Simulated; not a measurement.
# Run record: HoS

HoS is taken as an experimental structure (space group Fm-3m), 2 atoms in the cell. Source: COD entry 9008646; the sample's temperature and pressure aren't taken into account, and it need not be the stable phase.

Theory: DFT, PBE, PAW, plane waves, scalar-relativistic.

Input:

```yaml
crystal:
  lattice:
    - [0.0, 2.7325, 2.7325]
    - [2.7325, 0.0, 2.7325]
    - [2.7325, 2.7325, 0.0]
  atoms:
    - { symbol: Ho, position: [0.0, 0.0, 0.0] }
    - { symbol: S, position: [0.5, 0.5, 0.5] }
hamiltonian:
  xc: pbe
  pseudopotentials: { kind: paw }
basis:
  ecutwfc: 420
kpoints:
  mp_grid: { grid: [6, 6, 6] }
scf:
  occupations: { method: fermi_dirac, width: 0.05 }
  lower_state_search: "off"
  algorithm: density_mixing
  max_iter: 50
  mixing: { algorithm: broyden, beta: 0.7, preconditioner: kerker }
output:
  forces: true
  stress: true
```

Command:
```sh
dft run input.yaml --threads 2 --pin off --max-ram 5120MiB --backend cpu --events-out ev --progress --plain --runs-dir out
```

Program output, abridged:

```
band count auto-derived: 19 (N_el = 27.0; filled up to band 14; 18 by the electrons, moments and atoms)
Pseudopotentials: kind: paw
Pseudopotential: Ho, paw, valence charge 21, recommended cutoff 420 eV (normal), Ho.paw
Pseudopotential: S, paw, valence charge 6, recommended cutoff 420 eV (normal), S.paw
Functional definition: PBE
Crystal: 2 atoms, lattice volume = 40.805 Å³
Basis set: ecut = 420 eV, 821 PW (Γ), exchange–correlation on 54×54×54 points (8 copies of the dense FFT grid, shifted against one another)
Bands: 19, of which v1, the nominal top of the filled ones, is band 14 counted from 1 (13 counted from 0)
Symmetry: 48 space group operations
Space group: Fm-3m (ITA 225), of the structure as read, at distance tolerance 3.4e-5 Å
k-points: 16 of 216
Non-local potential: Ho, projectors of the file, l = 0: 3, l = 1: 2, l = 2: 2, l = 3: 3
Non-local potential: S, projectors of the file, l = 0: 2, l = 1: 2, l = 2: 2
Initial density: superposition of atomic densities (neutral atoms: chi_scale 0, normalization atom), corrected by the library's trained network
Initial wavefunctions: pseudopotential atomic-orbital guess
Functional: x = pbe(κ = 0.804, μ = 0.2195149727645171), c = pbe(β = 0.06672455060314922)
SCF iter   1: F=—  HF=-12223.153793 eV  |F-HF|=—  |Δ(HF+E_count)|=         —  Δρ=2.14e-3  dr2=8.63e-4  ethr=1.77e-3  ⟨swp⟩=5.8  Hψ=1538  notcnv=0
SCF iter   2: F=—  HF=-12223.154386 eV  |F-HF|=—  |Δ(HF+E_count)|=   5.92e-4  Δρ=3.97e-3  dr2=4.45e-3  ethr=3.20e-6  ⟨swp⟩=2.4  Hψ=739  notcnv=0  κ⁻¹=1.0e0(r=1)
SCF iter   3: F=—  HF=-12223.153821 eV  |F-HF|=—  |Δ(HF+E_count)|=   5.64e-4  Δρ=1.91e-3  dr2=9.22e-4  ethr=3.20e-6  ⟨swp⟩=2.1  Hψ=541  notcnv=0  κ⁻¹=4.9e-3(r=2)
SCF iter   4: F=—  HF=-12223.154322 eV  |F-HF|=—  |Δ(HF+E_count)|=   5.01e-4  Δρ=1.78e-3  dr2=1.96e-4  ethr=3.20e-6  ⟨swp⟩=2.0  Hψ=428  notcnv=0  κ⁻¹=4.7e-3(r=3)
SCF iter   5: F=—  HF=-12223.154067 eV  |F-HF|=—  |Δ(HF+E_count)|=   2.55e-4  Δρ=3.65e-4  dr2=9.63e-6  ethr=7.25e-7  ⟨swp⟩=1.0  Hψ=304  notcnv=0  κ⁻¹=1.3e-4(r=4)
SCF iter   6: F=—  HF=-12223.154098 eV  |F-HF|=—  |Δ(HF+E_count)|=   3.09e-5  Δρ=5.08e-4  dr2=7.16e-5  ethr=3.57e-8  ⟨swp⟩=2.1  Hψ=554  notcnv=0  κ⁻¹=6.6e-5(r=5)
SCF iter   7: F=—  HF=-12223.154095 eV  |F-HF|=—  |Δ(HF+E_count)|=   3.00e-6  Δρ=1.39e-4  dr2=6.42e-6  ethr=3.57e-8  ⟨swp⟩=2.2  Hψ=526  notcnv=0  κ⁻¹=2.7e-6(r=6)
SCF iter   8: F=—  HF=-12223.154095 eV  |F-HF|=—  |Δ(HF+E_count)|=   6.25e-7  Δρ=8.22e-5  dr2=2.16e-6  ethr=2.38e-8  ⟨swp⟩=2.1  Hψ=411  notcnv=0  κ⁻¹=6.7e-8(r=7)
SCF iter   9: F=—  HF=-12223.154094 eV  |F-HF|=—  |Δ(HF+E_count)|=   1.43e-7  Δρ=3.96e-5  dr2=5.20e-7  ethr=7.98e-9  ⟨swp⟩=1.0  Hψ=304  notcnv=0  κ⁻¹=2.4e-8(r=8)
SCF iter  10: F=—  HF=-12223.154094 eV  |F-HF|=—  |Δ(HF+E_count)|=   5.23e-8  Δρ=1.96e-5  dr2=1.29e-7  ethr=1.93e-9  ⟨swp⟩=1.0  Hψ=304  notcnv=0  κ⁻¹=1.9e-9(r=8)
SCF iter  11: F=-12223.154094 eV  HF=-12223.154094 eV  |F-HF|=1.14e-7  |Δ(HF+E_count)|=   6.60e-9  Δρ=1.54e-5  dr2=7.86e-8  ethr=3.70e-10  ⟨swp⟩=4.8  Hψ=1152  notcnv=0
SCF 1 converged in 11 iterations: F = -12223.154094 eV  dr2 = 7.86e-8
  greatest PAW one-centre occupation: 0.997 electrons in one spin orbital (limit 2), on the Ho atom at site 0 (counted from 0), in its partial waves of l = 0
SCF converged after 11 iterations
Stability not checked: this state was not tested for a lower state beside it, because the mixer in use, unlike msr1, does not test its closes by its own steps (another_mixer; see scf.mixing.algorithm and scf.lower_state_search)
Free energy (F): -12223.154094 eV
Harris-Foulkes:  -12223.154094 eV  (|F-HF|=1.14e-7)
Internal energy: -12222.904009 eV  (E = F + TS)
E sigma→0 (E₀):  -12223.029051 eV
Entropy (-TS):   -0.250086 eV (-125.043 meV/atom)
Fermi energy:    13.443595 eV
--- Per-component energies (eV) ---
  E_band       = 86.683433
  E_kinetic    = 481.312798
  E_local      = -3930.344121  (includes V_loc(G=0)·N_el)
  E_nonlocal   = 669.468129
  E_hartree    = 1704.128959
  E_xc         = -293.229667
  E_vxc        = -312.893626  (∫ρ·V_xc dr)
  E_paw        = -7611.234598  (= ΣΔE_a)
  E_vpaw       = -229.140446  (= ΣTr[D̂ρ^β])
  E_aug_tail   = 0.000038  (compensation charges beyond the density's cutoff)
  E_ewald      = -3243.005546
  E_smearing   = -0.250086  (= −TS)
  E_closure    = 0.000000  (closes the sum)
  Σ components = -12223.154094   (vs F -12223.154094, Δ=0.00e0)
--- Forces (eV/Å), atoms counted from 1 ---
  atom   1  Ho    -0.00000000     0.00000000    -0.00000000
  atom   2  S      0.00000000    -0.00000000     0.00000000
  max |Σ_I F_I| component: 3.58e-30 eV/Å
--- Stress (GPa, compression-positive) ---
        4.617234       0.000000      -0.000000
       -0.000000       4.617234       0.000000
        0.000000      -0.000000       4.617234
  P = ⅓ Tr σ = 4.6172 GPa (46.172 kbar)
```

Spin–orbit coupling is left out, so orbital moments of the f shell are missing. A semilocal functional without U tends to delocalise d and f electrons. Spin is off, though the compound may be magnetic.

The run took 0.83 s on 2 threads of Arm Neoverse V1 (shared host), peak memory 0.29 GiB.
